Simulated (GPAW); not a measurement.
A run of GPAW 26.7.0 is set up as follows.

File run.py:

```python
from ase import Atoms
from ase.dft.bandgap import bandgap
from ase.io import write
from ase.units import GPa
from gpaw import GPAW, PW

atoms = Atoms(['Se', 'Se', 'Ti'],
              cell=[[3.536, 0.0, 0.0],
                    [-1.768, 3.0622658278, 0.0],
                    [0.0, 0.0, 6.004]],
              scaled_positions=[[0.6666666667, 0.3333333333, 0.7448],
                                [0.3333333333, 0.6666666667, 0.2552],
                                [0.0, 0.0, 0.0]],
              pbc=True)

calc = GPAW(mode=PW(500),
            xc='PBE',
            kpts={'size': (7, 7, 4), 'gamma': True},
            occupations={'name': 'fermi-dirac', 'width': 0.01},
            setups={'Ti': ':d,3.0'},
            nbands=24,
            convergence={'density': 1e-05, 'energy': 1e-05},
            maxiter=150,
            txt='gpaw.txt')
atoms.calc = calc
energy = atoms.get_potential_energy()
forces = atoms.get_forces()
stress = atoms.get_stress()
calc.write('gs.gpw')
write('result.traj', atoms)
print(f'Energy: {energy:.6f} eV')
print('Forces (eV/A):')
print(forces.round(4))
print('Stress (GPa):', (stress / GPa).round(3))
print('Fermi level:', round(calc.get_fermi_level(), 4), 'eV')
print(f'Gap: {bandgap(calc)[0]:.4f} eV, direct: {bandgap(calc, direct=True)[0]:.4f} eV')
```

Potentials or basis: GPAW PAW data sets (gpaw-data 1.2.1), pw.

Run with:

```sh
$ OMP_NUM_THREADS=1 python run.py
```

Task: Estimate the band gap on the k mesh.

Result: None (metal or under the smearing width).

Task: Predict the pressure.

Result: 3.5 GPa.

Task: Predict the largest force.

Result: 0.185 eV/Å.

Stress tensor (GPa, compression positive):
```
3.28 0.00 0.00
0.00 3.28 0.00
0.00 0.00 4.00
```

Caveat: the cutoff is short for stress and forces, so pressures can be off by a GPa or more; this functional lacks dispersion, which binds the layers, so the pressure and a relaxed spacing across them are unreliable; U without spin polarisation on a metal has little footing.

Cost: the PBE+U single point behind this (3 atoms in its input) took 32 s (wall time) on one thread of Arm Neoverse N1. The host was shared with other jobs.
